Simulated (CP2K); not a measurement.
The system is CaC2.

```xyz
3
Lattice="4.2115 0.0000 0.0000 0.6578 4.1598 0.0000 -2.4347 -2.0799 2.7355" Properties=species:S:1:pos:R:3 pbc="T T T"
Ca    0.0000    0.0000    0.0000
C     1.9580    1.6727    0.0000
C     2.9113    2.4871    0.0000
```

The cell comes from a database or a generator and needn't be the stable form of this composition.

Base run:

| Item | Value |
| --- | --- |
| Program | CP2K 2026.2 |
| Functional | PBEsol |
| Potentials or basis | POTENTIAL_UZH Ca GTH-PBE-q10, C GTH-PBE-q4; DZVP-MOLOPT-PBE-GTH basis |
| Density cutoff | 7483 eV |
| k mesh | 10 × 10 × 10 |
| Occupations | fermi-dirac, width 0.05 eV |
| Spin | no spin polarisation |

Its results: band gap on the k mesh 1.16 eV, indirect (least direct gap 2.27 eV); pressure -0.4 GPa; largest force 1.048 eV/Å.

Task: The run is repeated on the same cell with these changes: potentials or basis from POTENTIAL_UZH Ca GTH-PBE-q10, C GTH-PBE-q4; DZVP-MOLOPT-PBE-GTH basis to POTENTIAL_UZH Ca GTH-PBE-q10, C GTH-PBE-q4; TZVP-MOLOPT-PBE-GTH basis; basis sets from Ca DZVP-MOLOPT-PBE-GTH-q10, C DZVP-MOLOPT-PBE-GTH-q4 to Ca TZVP-MOLOPT-PBE-GTH-q10, C TZVP-MOLOPT-PBE-GTH-q4. What comes out?

Result: Band gap on the k mesh 1.21 eV, indirect (least direct gap 2.29 eV); pressure -0.3 GPa; largest force 1.002 eV/Å.

Caveats: the potentials were made for another functional, which shifts forces and pressure; the basis of atomic orbitals isn't converged, which shifts pressures, moduli and gaps.

Of two timed runs behind this (PBEsol band structure; inputs of 3 atoms), the shorter took 42 s of wall time and the longer 56 s, on one thread of Arm Neoverse V1. Launch command: `OMP_NUM_THREADS=1 cp2k.psmp -i cac2_bands.inp -o cac2_bands.out`. The hosts were shared, so the times are rough.
